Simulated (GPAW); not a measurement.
Crystal: TaW.

```
W Ta
1.0
     1.61413   -2.30703    0.00000
     1.61413    2.30703    0.00000
     0.00000    0.00000    4.52140
W Ta
1 1
Direct
  0.50000 0.50000 0.50000
  0.00000 0.00000 0.00000
```

The cell comes from a database or a generator and needn't be the stable form of this composition.

- Program: GPAW 26.7.0
- Task: relaxation of cell and atoms
- Functional: PBEsol
- Dispersion: D3
- Potentials or basis: PAW data sets generated in the run's folder for this functional
- Cutoff: 600 eV
- Basis: pw
- k mesh: 7 × 7 × 5
- Occupations: fermi-dirac, width 0.05 eV
- Spin: no spin polarisation

At the start: pressure -10.9 GPa; volume 16.84 Å³/atom.

Question: How do energy, volume and symmetry change on relaxing?

Answer: Over 5 steps the energy falls by 25.5 meV/atom and the volume is 16.13 Å³/atom (-4.2 %); space group Cmmm (No. 65, to 0.05 Å).

The path:
| step | energy change (eV) | largest force (eV/Å) | pressure (GPa) | volume (Å³) |
| --- | --- | --- | --- | --- |
| 1 | 0.0000 | 0.0000 | -10.94 | 33.67 |
| 2 | -0.0406 | 0.0000 | -4.82 | 32.85 |
| 3 | -0.0498 | 0.0000 | 0.24 | 32.24 |
| 4 | -0.0500 | 0.0000 | 0.11 | 32.26 |
| 5 | -0.0509 | 0.0000 | -0.09 | 32.27 |

Final structure:
```
W Ta
1.0
     1.58527   -2.26451    0.00000
     1.58527    2.26451    0.00000
     0.00000    0.00000    4.49443
W Ta
1 1
Direct
  0.50000 0.50000 0.50000
  0.00000 0.00000 0.00000
```

Caveat: the real-space grid changes only in steps as the cell moves; pairwise dispersion overbinds metals, which lowers pressure and volume.

Cost: the PBEsol+D3 cell relaxation behind this (2 atoms in its input) took 55 s (wall time) on one thread of Intel Xeon 6975P-C (Granite Rapids). The host was shared with other jobs.
